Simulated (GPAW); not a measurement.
BP:

```
P B
1.0
     0.00000    2.26900    2.26900
     2.26900    0.00000    2.26900
     2.26900    2.26900    0.00000
P B
1 1
Direct
  0.75000 0.75000 0.75000
  0.00000 0.00000 0.00000
```

| Quantity | Value |
| --- | --- |
| Program | GPAW 26.7.0 |
| Task | relaxation of cell and atoms |
| Functional | BLYP |
| Dispersion | D3(BJ) |
| Potentials or basis | PAW data sets generated in the run's folder for this functional |
| Cutoff | 800 eV |
| Basis | pw |
| k mesh | 10 × 10 × 10 |
| Occupations | fermi-dirac, width 0.05 eV |
| Spin | no spin polarisation |

At the start: pressure -3.3 GPa; volume 11.68 Å³/atom.

How do energy, volume and symmetry change on relaxing?

Over 3 steps the energy falls by 2.2 meV/atom and the volume is 11.44 Å³/atom (-2.0 %); space group F-43m (No. 216, to 0.05 Å).

Step by step:
```csv
step,energy change (eV),largest force (eV/Å),pressure (GPa),volume (Å³)
1,0.0000,0.0000,-3.27,23.36
2,-0.0020,0.0000,-2.47,23.24
3,-0.0045,0.0000,0.05,22.89
```

Final structure:
```
P B
1.0
     0.00000    2.25351    2.25351
     2.25351    0.00000    2.25351
     2.25351    2.25351    0.00000
P B
1 1
Cartesian
  3.3803 3.3803 3.3803
  0.0000 0.0000 0.0000
```

Caveat: the real-space grid changes only in steps as the cell moves.

The BLYP+D3(BJ) cell relaxation behind this (2 atoms in its input) took 35 s of wall time on one thread of Arm Neoverse V1. The host was shared with other jobs, which can slow a run.
